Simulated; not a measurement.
# ZrS: the cost of one run

Program: an electronic-structure code. Level of theory: DFT, PBE, plane-wave PAW, default files, scalar-relativistic. These are calculated values, not measurements.

The COD entry's cell or inner coordinates are ideal or old and differ from later refinements, so a difference from it is no clean test against experiment.

1 further run of the same task is left out (it didn't finish).

### Step 1. The starting structure

Symmetry: Fm-3m, No. 225, cubic system. Conventional cell: a = 5.250 Å, b = 5.250 Å, c = 5.250 Å, α = 90.00°, β = 90.00°, γ = 90.00°. Around Zr (site symmetry m-3m) lie 6 S at 2.62 Å. S (site symmetry m-3m) has 6 Zr at 2.62 Å as nearest neighbours.

Coordinates:

```cif
data_structure
_symmetry_space_group_name_H-M 'Fm-3m'
_symmetry_Int_Tables_number 225
_cell_length_a 5.2500
_cell_length_b 5.2500
_cell_length_c 5.2500
_cell_angle_alpha 90.000
_cell_angle_beta 90.000
_cell_angle_gamma 90.000
_cell_volume 144.70
loop_
_atom_site_label
_atom_site_type_symbol
_atom_site_symmetry_multiplicity
_atom_site_Wyckoff_symbol
_atom_site_fract_x
_atom_site_fract_y
_atom_site_fract_z
_atom_site_occupancy
Zr1 Zr 4 a 0.00000 0.00000 0.00000 1
S1 S 4 b 0.50000 0.00000 0.00000 1
```

### Step 2. Relaxation of the positions

input.yaml reads:

```yaml
crystal:
  lattice:
    - [0.0, 2.625, 2.625]
    - [2.625, 0.0, 2.625]
    - [2.625, 2.625, 0.0]
  atoms:
    - { symbol: Zr, position: [0.0, 0.0, 0.0] }
    - { symbol: S, position: [0.5, 0.5, 0.5] }
kpoints:
  mp_grid: { grid: [9, 9, 9] }
scf:
  occupations: { method: fermi_dirac, width: 0.05 }
hamiltonian:
  xc: pbe
  pseudopotentials: { kind: paw }
output:
  forces: true
  stress: true
  populations: true
  efg:
    quadrupole_moments_barn: { Zr: -0.176, S: -0.0694 }
    contact_densities: true
  write_density: true
  write_potential: true
  elf: true
  volumetric_format: npy
relax:
  f_tol: 0.02
  max_steps: 60
```

Launch:

```sh
> dft run input.yaml --threads 1 --pin off --max-ram 2560MiB --backend cpu --events-out ev --progress --plain --runs-dir out
```

What time and memory should one allow on 1 thread of Arm Neoverse V1, shared host?

About 3.7 s, with a peak of 0.35 GiB.
